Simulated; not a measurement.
# ZnSe: the cost of one run

Method: DFT PBEsol, scalar-relativistic, plane waves, PAW.

3 further runs of the same task are left out: 3 set aside as unsound or not needed.

## 1. The starting structure

It takes space group P4/nmm (No. 129, tetragonal). Conventional cell: a = 4.026 Å, b = 4.026 Å, c = 5.529 Å, α = 90.00°, β = 90.00°, γ = 90.00°. Zn (site symmetry -4m2) has 4 Se at 2.50 Å and 4 Zn at 2.85 Å as nearest neighbours. Se (site symmetry 4mm) is surrounded by 4 Zn at 2.50 Å.

As a file:

```cif
data_structure
_symmetry_space_group_name_H-M 'P4/nmm:1'
_symmetry_Int_Tables_number 129
_cell_length_a 4.0261
_cell_length_b 4.0261
_cell_length_c 5.5286
_cell_angle_alpha 90.000
_cell_angle_beta 90.000
_cell_angle_gamma 90.000
_cell_volume 89.62
loop_
_atom_site_label
_atom_site_type_symbol
_atom_site_symmetry_multiplicity
_atom_site_Wyckoff_symbol
_atom_site_fract_x
_atom_site_fract_y
_atom_site_fract_z
_atom_site_occupancy
Zn1 Zn 2 a 0.00000 0.00000 0.00000 1
Se1 Se 2 c 0.00000 0.50000 0.26817 1
```

It goes back to an entry of the Materials Project, which need not be the stable form.

This cell was relaxed beforehand with the same method: volume 22.40 Å³/atom, gap on the mesh 1.71 eV.

## 2. Plan of the line

The energy is mapped over a normal mode and a strain (zone-centre modes of the cell shown) (x along [1 0 0], y along [0 1 0], z along [0 0 1] of the conventional cell).

- amplitude of mode 11 (195 cm⁻¹), largest displacement in the unstrained cell: 7 values from −0.067 to 0.067 Å
- equal normal strain along x, y and z: 7 values from −2.50 to 2.50 %

Nothing else is relaxed (the pattern is fixed in fractional coordinates). Energies count from the relaxed high-symmetry cell. Points are written as (first, second).

The modes come from a phonon run on the reference cell, made beforehand.

The patterns, per unit of each coordinate (Å):

| atom | x1 | y1 | z1 |
| --- | --- | --- | --- |
| Zn1 | 0.000 | 1.000 | 0.000 |
| Zn2 | 0.000 | -1.000 | 0.000 |
| Se3 | 0.000 | -0.612 | 0.000 |
| Se4 | 0.000 | 0.612 | 0.000 |

## 3. Point (−0.067 Å, −2.50 %)

Input file input.yaml:

```yaml
crystal:
  lattice:
    - [3.9254623509, 0.0, 0.0]
    - [0.0, 3.9254623509, 0.0]
    - [0.0, 0.0, 5.3904237404]
  atoms:
    - { symbol: Zn, position: [0.0, -0.0166413518, 0.0] }
    - { symbol: Zn, position: [0.5, 0.5166413518, 0.0] }
    - { symbol: Se, position: [0.0, 0.5101852906, 0.2681677028] }
    - { symbol: Se, position: [0.5, -0.0101852906, 0.7318322972] }
basis:
  ecutwfc: 520.0
kpoints:
  mp_grid: { grid: [8, 8, 6] }
hamiltonian:
  xc: pbesol
  pseudopotentials: { kind: paw, paw: { folder: soft_1 } }
scf:
  occupations: { method: gaussian, width: 0.05 }
output:
  forces: true
  stress: true
  eigenvalues: true
```

Command:

```
dft run input.yaml --threads 2 --pin off --max-ram 4096MiB --backend cpu --events-out ev --progress --plain --runs-dir out
```

Q: Estimate wall time and peak memory on 2 threads of Arm Neoverse N1, shared host.

About 35 s, with a peak of 0.62 GiB.
